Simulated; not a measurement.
# SnSe2 (P-3m1) in the unnamed code: further runs

The runs below take SnSe2 through band structure, with HSE06, PBE0.

Everything below comes from runs of the unnamed code. Logs are shortened: lines on timing, memory, paths and dates and some standing lists are left out, and cuts for length are marked.

## (1) The crystal as given

Symmetry: P-3m1, No. 164, trigonal system. The conventional cell has a = 3.811 Å, b = 3.811 Å, c = 6.136 Å, α = 90.00°, β = 90.00°, γ = 120.00°. Sn (site symmetry -3m) is surrounded by 6 Se at 2.68 Å. Se (site symmetry 3m) is surrounded by 3 Sn at 2.68 Å.

## (2) Band structure, HSE06

Input file input:

```
crystal:
  lattice:
    - [3.811, 0.0, 0.0]
    - [-1.9055, 3.3004228138, 0.0]
    - [0.0, 0.0, 6.136]
  atoms:
    - { symbol: Sn, position: [0.0, 0.0, 0.0] }
    - { symbol: Se, position: [0.6666666667, 0.3333333333, 0.751] }
    - { symbol: Se, position: [0.3333333333, 0.6666666667, 0.249] }
hamiltonian:
  xc: hse06
  pseudopotentials: { kind: paw }
kpoints:
  mp_grid: { grid: [6, 6, 4] }
  band_path:
    path:
      - [[0.0, 0.0, 0.0], [0.5, 0.0, 0.0], [0.3333333333, 0.3333333333, 0.0], [0.0, 0.0, 0.0], [0.0, 0.0, 0.5], [0.5, 0.0, 0.5], [0.3333333333, 0.3333333333, 0.5], [0.0, 0.0, 0.5]]
      - [[0.5, 0.0, 0.5], [0.5, 0.0, 0.0]]
      - [[0.3333333333, 0.3333333333, 0.0], [0.3333333333, 0.3333333333, 0.5]]
    npoints: 4
scf:
  occupations: { method: fermi_dirac, width: 0.05 }
  n_extra_bands: 7
output:
  forces: true
  stress: true
  eigenvalues: true
  fatbands: false
```

Potentials or basis: unnamed-code PAW.

Log:

```text
Warning: output.stress: scf.convergence.dr2_threshold = 1e-7 eV (the SCF's general default) is looser than the 3e-10 eV advised for a printed stress (1e-10 eV for each atom of the cell: 3). What an SCF threshold leaves in a stress goes as its square root, and in the free energy as the threshold itself, and one threshold admits the most on a small cell: of the crystals measured, under no hybrid functional and no lock of the moments, on runs that ended without the residual-converged pass, on stresses that held no estimate of that error, the worst erred by over 100 MPa in a component at 1e-7 eV an atom and by under 5 at 1e-10. Set scf.convergence.dr2_threshold to 3e-10 eV or tighter. The threshold is an SCF's pass mark: one that does not reach it within its budget of iterations ends unconverged, or closes short of it on a stop that the run arms, and scf.convergence.dr2_threshold's page says what that costs each kind of run
Warning: output.stress: scf.exx.energy_threshold = 1e-6 eV is looser than the 3e-8 eV advised for a stress under a hybrid functional (1e-8 eV for each atom of the cell: 3). Every SCF of the exchange loop can meet its threshold on dr2 while the loop round them stops early: no threshold on dr2 bounds what that leaves in the stress. Set scf.exx.energy_threshold to 3e-8 eV or tighter. The threshold is the loop's pass mark: a loop that does not reach it within its budget of cycles ends unconverged, and scf.exx.energy_threshold's page has the law
scf.n_extra_bands = 7 over 23 filled bands (N_el = 46.0): the run solves 30 bands
GPUs: using 1 of 1 available (devices: 1).
Engine: dft, x86_64-unknown-linux-gnu
Pseudopotentials: kind: paw
Pseudopotential: Sn, paw, valence charge 14, recommended cutoff 420 eV (normal), Sn.paw
Pseudopotential: Se, paw, valence charge 16, recommended cutoff 420 eV (normal), Se.paw
Functional definition: HSE06
  parameter a = 0.25
  parameter omega = 0.11/bohr
  exchange = pbe_x - a*pbe_x_sr(omega) + a*exact_x_sr(omega)
  correlation = pbe_c
device memory: the entry about to start is reckoned to put 0.9 GiB on a device that reports 74.9 GiB free (of which the cap on the GPU budget leaves the run 18.0 GiB)
GPU FFT provider: cuFFT
GPU libraries: cuBLAS 13.8.2, cuFFT 12.4.0, cuSOLVER 12.3.4
Crystal: 3 atoms, lattice volume = 77.178 Å³
Basis set: ecut = 420 eV, 1485 PW (Γ), exchange–correlation on 54×54×90 points (8 copies of the dense FFT grid, shifted against one another)
Bands: 30, of which v1, the nominal top of the filled ones, is band 23 counted from 1 (22 counted from 0)
Symmetry: 12 space group operations
Space group: P-3m1 (ITA 164), of the structure as read, at distance tolerance 4.3e-5 Å
k-points: 24 of 144
Non-local potential: Sn, projectors of the file, l = 0: 2, l = 1: 2, l = 2: 2, l = 3: 2
Non-local potential: Se, projectors of the file, l = 0: 2, l = 1: 2, l = 2: 3, l = 3: 1
PAW form: soft (Blöchl's): semilocal exchange-correlation on the pseudo side does not see the compensation charge
PAW frozen core: Sn, regenerated for the run's functional, and the local potential with it (the file was generated under x = pbe(κ = 0.804, μ = 0.2195149727645171), c = pbe(β = 0.06672455060314922))
PAW frozen core: Se, regenerated for the run's functional, and the local potential with it (the file was generated under x = pbe(κ = 0.804, μ = 0.2195149727645171), c = pbe(β = 0.06672455060314922))
PAW one-centre angular grid: Sn, 590 points (default); XC on 64 Gauss nodes
PAW one-centre angular grid: Se, 590 points (default); XC on 64 Gauss nodes
Initial density: superposition of atomic densities (neutral atoms: chi_scale 0, normalization atom), corrected by the library's trained network
Initial wavefunctions: pseudopotential atomic-orbital guess
GPU buffer pool allocated for 32805 grid points (all kernels)
GPU transforms: local potential and band sums: pruned to the plane-wave sphere, on 25×25×45
Functional: x = pbe(κ = 0.804, μ = 0.2195149727645171), c = pbe(β = 0.06672455060314922), warm-up for x = pbe(κ = 0.804, μ = 0.2195149727645171) + 0.25 (exact − pbe) at short range (hse, ω = 0.20786987370883472 Å⁻¹), c = pbe(β = 0.06672455060314922); HSE06 as pw.x's `hse` composes it (authors' and Libxc's form: `xc: wpbeh`)
SCF iter   1: F=—  HF=-16963.264138 eV  |F-HF|=—  |Δ(HF+E_count)|=         —  Δρ=1.55e-3  dr2=2.22e-3  ethr=1.77e-3  ⟨swp⟩=9.1  Hψ=2953  notcnv=0
preconditioner: auto → none  [insulator: Δε(μ)=0.839 eV  Ē_g=17.462 eV  σ=0.050 eV  W_gap=1.00  n_scr=22 (ndim 8)  ℏωp=21.6 eV  f_vac=0.080  D(μ)=0.00/eV (n_scr^D=0)]
SCF iter   2: F=—  HF=-16963.264838 eV  |F-HF|=—  |Δ(HF+E_count)|=   7.00e-4  Δρ=8.40e-4  dr2=9.60e-4  ethr=4.83e-6  ⟨swp⟩=5.1  Hψ=2494  notcnv=0  defer=6
SCF iter   3: F=—  HF=-16963.264733 eV  |F-HF|=—  |Δ(HF+E_count)|=   1.05e-4  Δρ=4.69e-4  dr2=1.18e-4  ethr=2.09e-6  ⟨swp⟩=3.7  Hψ=1399  notcnv=0  defer=2
SCF iter   4: F=-16963.264802 eV  HF=-16963.264794 eV  |F-HF|=8.33e-6  |Δ(HF+E_count)|=   6.10e-5  Δρ=1.79e-4  dr2=1.27e-5  ethr=2.57e-7  ⟨swp⟩=3.0  Hψ=1418  notcnv=0
SCF 1 stopped early in 4 iterations: F = -16963.264802 eV  dr2 = 1.27e-5
device memory: the entry about to start is reckoned to put 1.5 GiB (of the 1.5 GiB reckoned in all, the device holds 0.1 GiB already) on a device that reports 74.8 GiB free (of which the cap on the GPU budget leaves the run 17.9 GiB)
GPU FFT provider: cuFFT
GPU libraries: cuBLAS 13.8.2, cuFFT 12.4.0, cuSOLVER 12.3.4
Initial density: handed on by an earlier stage of this run
Initial wavefunctions: those handed on with the density
GPU buffer pool allocated for 32805 grid points (all kernels)
GPU transforms: local potential and band sums: pruned to the plane-wave sphere, on 25×25×45
Functional: x = pbe(κ = 0.804, μ = 0.2195149727645171) + 0.25 (exact − pbe) at short range (hse, ω = 0.20786987370883472 Å⁻¹), c = pbe(β = 0.06672455060314922); HSE06 as pw.x's `hse` composes it (authors' and Libxc's form: `xc: wpbeh`)
Exchange kernel: α = 0.2500, screened, ω = 0.2079 Å⁻¹, Wigner–Seitz truncation, v(0) = 1046.5929 eV·Å³, q-mesh 6×6×4, nearest image of the exchange supercell L = 22.87 Å, pair-density grid 18×18×27, without the augmentation charges, whose exchange is taken in its separable form by FFT convolution over the k-point mesh (sized by the pseudopotential files, 24×24×45 at the most), smooth part of the exact exchange by density-matrix convolution in up to 4.55 GiB of GPU memory as planned if the GPU has room (build and FFT work areas not counted)
Frozen-core exchange: fock
SCF iter   1: F=—  HF=-16970.463690 eV  |F-HF|=—  |Δ(HF+E_count)|=         —  Δρ=5.81e-3  dr2=2.22e-2  ethr=2.77e-7  ⟨swp⟩=8.7  Hψ=3822  notcnv=0
preconditioner: auto → none  [insulator: Δε(μ)=1.523 eV  Ē_g=12.715 eV  σ=0.050 eV  W_gap=1.00  n_scr=22 (ndim 8)  ℏωp=16.9 eV  f_vac=0.082  D(μ)=0.00/eV (n_scr^D=0)]
SCF iter   2: F=—  HF=-16970.451979 eV  |F-HF|=—  |Δ(HF+E_count)|=   1.17e-2  Δρ=2.99e-3  dr2=8.26e-3  ethr=2.77e-7  ⟨swp⟩=4.8  Hψ=2844  notcnv=0
SCF iter   3: F=—  HF=-16970.450744 eV  |F-HF|=—  |Δ(HF+E_count)|=   1.23e-3  Δρ=1.28e-3  dr2=2.94e-3  ethr=2.77e-7  ⟨swp⟩=4.9  Hψ=2888  notcnv=0
SCF iter   4: F=—  HF=-16970.461921 eV  |F-HF|=—  |Δ(HF+E_count)|=   1.12e-2  Δρ=1.12e-3  dr2=5.66e-4  ethr=2.77e-7  ⟨swp⟩=4.1  Hψ=2439  notcnv=0
SCF iter   5: F=—  HF=-16970.461786 eV  |F-HF|=—  |Δ(HF+E_count)|=   1.35e-4  Δρ=2.33e-4  dr2=4.55e-5  ethr=2.77e-7  ⟨swp⟩=3.4  Hψ=1792  notcnv=0
SCF iter   6: F=—  HF=-16970.461975 eV  |F-HF|=—  |Δ(HF+E_count)|=   1.89e-4  Δρ=1.11e-4  dr2=1.72e-5  ethr=5.41e-8  ⟨swp⟩=4.1  Hψ=2214  notcnv=0
iter 7 solved again at ethr=3.08e-10 eV; its pass at ethr=3.58e-8 eV (dr2=1.42e-7 eV) is discarded
SCF iter   7: F=-16970.461970 eV  HF=-16970.461970 eV  |F-HF|=9.32e-8  |Δ(HF+E_count)|=   4.45e-6  Δρ=1.57e-5  dr2=8.75e-7  ethr=3.08e-10  ⟨swp⟩=5.0  Hψ=3709  notcnv=0  defer=3
SCF 2 stopped early in 7 iterations: F = -16970.461970 eV  dr2 = 8.75e-7
  Residual-converged pass: ⟨swp⟩=3.0  Hψ=1350  notcnv=0  max |occ|·‖R‖ = 6.4e-6 eV (tolerance 6.7e-6 eV)  dr2=8.76e-7  dr2_onsite=2.76e-8  max |Δocc| = 2.0e-15
hybrid outer 1: dexx = +1.303e-2 eV, tail = 1.49e-4 eV
GPU FFT provider: cuFFT
GPU libraries: cuBLAS 13.8.2, cuFFT 12.4.0, cuSOLVER 12.3.4
GPU buffer pool allocated for 32805 grid points (all kernels)
GPU transforms: local potential and band sums: pruned to the plane-wave sphere, on 25×25×45
Exchange kernel: α = 0.2500, screened, ω = 0.2079 Å⁻¹, Wigner–Seitz truncation, v(0) = 1046.5929 eV·Å³, q-mesh 6×6×4, nearest image of the exchange supercell L = 22.87 Å, pair-density grid 18×18×27, without the augmentation charges, whose exchange is taken in its separable form by FFT convolution over the k-point mesh (sized by the pseudopotential files, 24×24×45 at the most), smooth part of the exact exchange by density-matrix convolution in up to 4.55 GiB of GPU memory as planned if the GPU has room (build and FFT work areas not counted)
Frozen-core exchange: fock
SCF iter   1: F=—  HF=-16970.462145 eV  |F-HF|=—  |Δ(HF+E_count)|=         —  Δρ=4.44e-5  dr2=7.70e-7  ethr=1.62e-6  ⟨swp⟩=3.4  Hψ=1475  notcnv=0
preconditioner: auto → none  [insulator: Δε(μ)=1.531 eV  Ē_g=12.715 eV  σ=0.050 eV  W_gap=1.00  n_scr=22 (ndim 8)  ℏωp=16.9 eV  f_vac=0.083  D(μ)=0.00/eV (n_scr^D=0)]
SCF iter   2: F=—  HF=-16970.462147 eV  |F-HF|=—  |Δ(HF+E_count)|=   2.01e-6  Δρ=2.59e-5  dr2=3.22e-7  ethr=1.50e-9  ⟨swp⟩=4.1  Hψ=2650  notcnv=0
SCF iter   3: F=—  HF=-16970.462147 eV  |F-HF|=—  |Δ(HF+E_count)|=   6.20e-8  Δρ=4.51e-6  dr2=8.58e-8  ethr=5.31e-10  ⟨swp⟩=3.0  Hψ=1719  notcnv=0
SCF iter   4: F=—  HF=-16970.462147 eV  |F-HF|=—  |Δ(HF+E_count)|=   6.27e-7  Δρ=5.21e-6  dr2=2.81e-8  ethr=2.54e-11  ⟨swp⟩=5.3  Hψ=2872  notcnv=0  defer=2
SCF iter   5: F=—  HF=-16970.462147 eV  |F-HF|=—  |Δ(HF+E_count)|=   9.35e-9  Δρ=1.78e-6  dr2=1.60e-9  ethr=2.54e-11  ⟨swp⟩=3.0  Hψ=1448  notcnv=0
SCF iter   6: F=-16970.462147 eV  HF=-16970.462147 eV  |F-HF|=4.87e-10  |Δ(HF+E_count)|=   4.62e-9  Δρ=5.65e-7  dr2=2.58e-10  ethr=1.98e-12  ⟨swp⟩=5.0  Hψ=2056  notcnv=0  defer=4
SCF 3 converged in 6 iterations: F = -16970.462147 eV  dr2 = 2.58e-10
  Residual-converged pass: ⟨swp⟩=2.6  Hψ=1247  notcnv=0  max |occ|·‖R‖ = 5.3e-7 eV (tolerance 5.4e-7 eV)  dr2=2.58e-10  dr2_onsite=8.32e-10  max |Δocc| = 2.3e-17
hybrid outer 2: dexx = +7.787e-7 eV, tail = 3.84e-8 eV, Δε = 3.77e-3 eV (about 1.42e-4 eV left of the loop's levels), ΔF = 1.26e-2 eV/Å (tail 2.19e-3)
GPU FFT provider: cuFFT
GPU libraries: cuBLAS 13.8.2, cuFFT 12.4.0, cuSOLVER 12.3.4
GPU buffer pool allocated for 32805 grid points (all kernels)
GPU transforms: local potential and band sums: pruned to the plane-wave sphere, on 25×25×45
Exchange kernel: α = 0.2500, screened, ω = 0.2079 Å⁻¹, Wigner–Seitz truncation, v(0) = 1046.5929 eV·Å³, q-mesh 6×6×4, nearest image of the exchange supercell L = 22.87 Å, pair-density grid 18×18×27, without the augmentation charges, whose exchange is taken in its separable form by FFT convolution over the k-point mesh (sized by the pseudopotential files, 24×24×45 at the most), smooth part of the exact exchange by density-matrix convolution in up to 4.55 GiB of GPU memory as planned if the GPU has room (build and FFT work areas not counted)
Frozen-core exchange: fock
SCF iter   1: F=—  HF=-16970.462147 eV  |F-HF|=—  |Δ(HF+E_count)|=         —  Δρ=1.22e-6  dr2=7.07e-10  ethr=4.18e-10  ⟨swp⟩=7.0  Hψ=1723  notcnv=0
SCF iter   2: F=-16970.462147 eV  HF=-16970.462147 eV  |F-HF|=5.82e-11  |Δ(HF+E_count)|=  1.06e-10  Δρ=4.29e-7  dr2=9.86e-11  ethr=1.44e-12  ⟨swp⟩=4.0  Hψ=2223  notcnv=0
SCF 4 converged in 2 iterations: F = -16970.462147 eV  dr2 = 9.86e-11
  Residual-converged pass: ⟨swp⟩=2.2  Hψ=1190  notcnv=0  max |occ|·‖R‖ = 7.0e-7 eV (tolerance 7.5e-7 eV)  dr2=9.86e-11  dr2_onsite=1.34e-10  max |Δocc| = 4.7e-18
hybrid outer 3: dexx = +3.943e-10 eV, tail = 4.75e-10 eV, Δε = 4.39e-5 eV (about 9.57e-6 eV left of the loop's levels), ΔF = 1.14e-4 eV/Å (tail 1.60e-4)
device memory: the entry about to start is reckoned to put 0.6 GiB on a device that reports 78.5 GiB free (of which the cap on the GPU budget leaves the run 18.0 GiB)
NSCF: frozen V_eff on 39 k-points, pencils in batches of 32, up to order 132
hybrid SCF converged: 3 outer / 15 inner (+4 warm-up), last move |dexx| = 3.94e-10 eV, tail = 4.75e-10 eV
Stability not checked: this state was not tested for a lower state beside it, because the functional holds exact exchange (a hybrid, or Hartree-Fock), whose exchange loop this test does not read (fock_operator; see scf.lower_state_search)
Free energy (F): -16970.462147 eV
Frozen-core exchange: fock
Harris-Foulkes:  -16970.462147 eV  (|F-HF|=5.82e-11)
Internal energy: -16970.462147 eV  (E = F + TS)
E sigma→0 (E₀):  -16970.462147 eV
Entropy (-TS):   -0.000000 eV (-0.000 meV/atom)
Fermi energy:    8.318201 eV
--- Per-component energies (eV) ---
  E_band       = -984.118285
  E_kinetic    = 424.098749
  E_local      = -6097.564686  (includes V_loc(G=0)·N_el)
  E_nonlocal   = -1224.379489
  E_hartree    = 3128.274850
  E_xc         = -467.097724
  E_vxc        = -233.542007  (∫ρ·V_xc dr)
  E_exx        = -173.189756  (= α·E_x^exact, valence–valence)
  E_paw        = -7918.525155  (= ΣΔE_a)
  E_vpaw       = 237.100001  (= ΣTr[D̂ρ^β])
  E_aug_tail   = -0.001228  (compensation charges beyond the density's cutoff)
  E_ewald      = -4640.194622
  E_core_change = -1.883087  (= ΣΔE_core)
  E_smearing   = -0.000000  (= −TS)
  E_closure    = -0.000000  (closes the sum)
  Σ components = -16970.462147   (vs F -16970.462147, Δ=0.00e0)
--- Forces (eV/Å), atoms counted from 1 ---
  atom   1  Sn    -0.00000000     0.00000000     0.00000000
  atom   2  Se    -0.00000000    -0.00000000    -0.33082187
  atom   3  Se     0.00000000     0.00000000     0.33082187
  max |Σ_I F_I| component: 1.35e-28 eV/Å
--- Stress (GPa, compression-positive) ---
        2.268311      -0.000000      -0.000000
        0.000000       2.268311       0.000000
       -0.000000       0.000000       3.760060
  P = ⅓ Tr σ = 2.7656 GPa (27.656 kbar)
--- Band table (eV; the first three rows and the last of 24) ---
  k-point 0: bands = ["-42.9291", "-42.9291", "-42.9290", "-42.9290", "-42.8921", "-42.8921", "-42.8916", "-42.8916", "-42.8761", "-42.8759", "-15.7416", "-15.7416", "-15.6773", "-15.6636", "-15.6636", "-7.7298", "-5.7591", "1.0454", "6.8316", "6.8316", "7.1947", "7.1947", "7.5455", "9.4663", "11.3537", "13.1696", "13.1696", "16.7028", "17.5429", "17.5429"]
  k-point 1: bands = ["-42.9291", "-42.9291", "-42.9290", "-42.9290", "-42.8920", "-42.8920", "-42.8917", "-42.8917", "-42.8761", "-42.8759", "-15.7416", "-15.7416", "-15.6773", "-15.6636", "-15.6636", "-7.6430", "-5.9439", "1.5250", "6.3570", "6.7737", "6.7737", "7.2837", "7.2837", "10.3002", "11.3664", "13.0140", "13.0140", "16.9905", "17.2051", "17.2051"]
  k-point 2: bands = ["-42.9291", "-42.9291", "-42.9290", "-42.9290", "-42.8919", "-42.8919", "-42.8918", "-42.8918", "-42.8761", "-42.8760", "-15.7416", "-15.7416", "-15.6772", "-15.6636", "-15.6636", "-7.5382", "-6.1406", "2.1540", "5.3292", "6.7314", "6.7314", "7.3581", "7.3581", "10.8583", "11.3368", "12.8678", "12.8678", "16.7839", "16.9544", "16.9544"]
  k-point 23: bands = ["-42.9287", "-42.9287", "-42.9287", "-42.9287", "-42.8920", "-42.8920", "-42.8919", "-42.8919", "-42.8758", "-42.8758", "-15.7686", "-15.7686", "-15.6580", "-15.6580", "-15.6432", "-5.3507", "-5.3507", "-0.3931", "2.9878", "2.9878", "3.5356", "7.1721", "7.1721", "11.0042", "13.2475", "13.2475", "14.8691", "16.8559", "17.6276", "17.7001"]
```

Run time: 77 s. Hardware: 1 × NVIDIA H100 80GB HBM3 with 2 threads of AMD EPYC 7R13 (Zen 3), shared host; peak memory 3 GiB.

Results:

```
Free energy             : -16970.4621 eV
Pressure                : 2.8 GPa
Largest force           : 0.331 eV/Å
Band gap on the k mesh  : 1.53 eV, indirect (least direct gap 1.92 eV)
Band gap along the path : 1.45 eV, indirect (least direct gap 1.92 eV)
```

Forces on the atoms (eV/Å):
```
Sn   0.000  0.000  0.000
Se   0.000  0.000 -0.331
Se   0.000  0.000  0.331
```

Levels at the corners of the path, in eV from the valence-band top:
```
point  band 19  band 20  band 21  band 22  band 23  band 24  band 25  band 26  band 27  band 28
    Γ    -0.77    -0.77    -0.41    -0.41    -0.06     1.86     3.75     5.57     5.57     9.10
    M    -4.90    -3.21    -2.93    -1.27    -0.33     1.79     4.64     6.26     6.46     8.40
    K    -4.04    -4.04    -3.67    -1.68    -1.68     2.15     7.75     7.75     8.39     8.40
    Γ    -0.77    -0.77    -0.41    -0.41    -0.06     1.86     3.75     5.57     5.57     9.10
    A    -2.27    -0.87    -0.87    -0.24    -0.24     3.26     3.73     5.27     5.27     9.18
    L    -5.40    -2.75    -2.19    -0.92    -0.75     1.52     5.10     5.73     6.67     7.43
    H    -4.61    -4.61    -4.07    -0.43    -0.43     3.40     5.65     5.65     7.27     9.25
    A    -2.27    -0.87    -0.87    -0.24    -0.24     3.26     3.73     5.27     5.27     9.18
    L    -5.40    -2.75    -2.19    -0.92    -0.75     1.52     5.10     5.73     6.67     7.43
    M    -4.90    -3.21    -2.93    -1.27    -0.33     1.79     4.64     6.26     6.46     8.40
    K    -4.04    -4.04    -3.67    -1.68    -1.68     2.15     7.75     7.75     8.39     8.40
    H    -4.61    -4.61    -4.07    -0.43    -0.43     3.40     5.65     5.65     7.27     9.25
```

Caveat: the k mesh misses the band edges, so the gap on the mesh is wider than the one along the path; spin-orbit coupling is left out, which moves the levels of the heavy elements; this functional lacks dispersion, which binds the layers, so the pressure and a relaxed spacing across them are unreliable; the PAW data sets come from PBE, with cores solved anew for the run's functional, which leaves a small shift of forces and pressure; the thresholds are loose for stress.

[end of part 1 of 2]
